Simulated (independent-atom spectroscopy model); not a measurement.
## Electron backscattering and penetration of Sr₂TiO₄

Material: Sr₂TiO₄, density 5.017 g/cm³ (from a cell in the Crystallography Open Database). Monte Carlo simulation with 6000 electron tracks, free-atom Dirac elastic cross sections and the Joy-Luo stopping power; no straggling, secondaries or channelling.

Beam tilt 30° from the normal.

```csv
beam (keV),backscatter coefficient,mean exit energy / beam energy,depth holding 99 % of tracks (nm),median deposition depth (nm),radius holding 90 % of exits (nm)
7,0.31,0.68,310,96,180
25,0.32,0.70,2600,790,1500
50,0.33,0.69,8400,2600,5200
```

Run: 2.9 s of CPU time on 1 thread of Intel(R) Xeon(R) Processor @ 2.60GHz (shared host), peak memory 0.87 GiB.
